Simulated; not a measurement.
Input and command of a calculation (plane waves; scalar-relativistic PAW potentials unless the input names others):

```yaml
crystal:
  lattice:
    - [4.9833800527, 0.0, 0.0]
    - [0.0, 4.9833800527, 0.0]
    - [0.0, 0.0, 6.9195427378]
  atoms:
    - { symbol: Si, position: [0.8020607766, 0.8020607766, 0.5] }
    - { symbol: Si, position: [0.6979392234, 0.3020607766, 0.25] }
    - { symbol: Si, position: [0.1979392234, 0.1979392234, 0.0] }
    - { symbol: Si, position: [0.3020607766, 0.6979392234, 0.75] }
    - { symbol: O, position: [0.2616871676, 0.3915244061, 0.8189055404] }
    - { symbol: O, position: [0.1084755939, 0.7616871676, 0.5689055404] }
    - { symbol: O, position: [0.7383128324, 0.6084755939, 0.3189055404] }
    - { symbol: O, position: [0.8915244061, 0.2383128324, 0.0689055404] }
    - { symbol: O, position: [0.7616871676, 0.1084755939, 0.4310944596] }
    - { symbol: O, position: [0.6084755939, 0.7383128324, 0.6810944596] }
    - { symbol: O, position: [0.2383128324, 0.8915244061, 0.9310944596] }
    - { symbol: O, position: [0.3915244061, 0.2616871676, 0.1810944596] }
basis:
  ecutwfc: 500
kpoints:
  mp_gri: { grid: [6, 6, 4] }
hamiltonian:
  xc: r2scan
scf:
  occupations: { method: gaussian, width: 0.02 }
  max_iter: 80
output:
  forces: true
  eigenvalues: true
  stress: true
```

```bash
dft run input.yaml --threads 2 --pin off --max-ram 5120MiB --backend cpu --events-out ev --progress --plain --runs-dir out
```

What is wrong with this input?

The program refuses it, because of a misspelt key (the key kpoints.mp_grid typed as mp_gri). With the key spelt rightly it is accepted.

Abridged log:
```
Error: YAML parse error: error: line 22 column 3: unknown field `mp_gri`, expected one of mp_grid, list, band_path, initial_grid, further_shifts
  --> <input>:22:3
   |
20 |   ecutwfc: 500
21 | kpoints:
22 |   mp_gri: { grid: [6, 6, 4] }
   |   ^ unknown field `mp_gri`, expected one of mp_grid, list, band_path, initial_grid, further_shifts
23 | hamiltonian:
24 |   xc: r2scan
   |
```